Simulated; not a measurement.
A crystal relaxed with r2SCAN has space group R-3m:H (No. 166) and a = 3.776 Å, c = 18.621 Å.

```json
{"atom": "Xx", "site": "3a", "x": "0.0000", "y": "0.0000", "z": "0.0000"}
{"atom": "Sr", "site": "3b", "x": "0.6667", "y": "0.3333", "z": "0.8333"}
{"atom": "O", "site": "6c", "x": "0.0000", "y": "0.0000", "z": "0.7552"}
```

With r2SCAN the gap is 3.03 eV and direct, at F. With HSE06 the gap is 4.00 eV and direct, at F. Meshes: r2SCAN 8×8×8, HSE06 6×6×6. r2SCAN's ε∞ is 3.7 along all three axes, to this precision.

Problem. Which element is Xx?
A. Be
B. Ca
C. Ba
D. Mg

Solution. C. Xx is Ba: BaSrO2 (R-3m) from a database of computed structures. Ba is surrounded by 6 O at 2.73 Å; Sr is surrounded by 6 O at 2.62 Å; O is surrounded by 3 Sr at 2.62 Å and 3 Ba at 2.73 Å.

No spin polarisation and no zero-point or thermal motion.

The runs are scalar-relativistic, without spin-orbit coupling.

The PAW potentials are those of the set soft_1; totals can't be set beside those of other sets.

Run times: 8 timed runs behind this (inputs of 4 atoms) took 9.1 s to 7.3 min of wall time each (median 46 s), on 2 threads of Arm Neoverse N1. The hosts were shared with other jobs. The program was a development build.
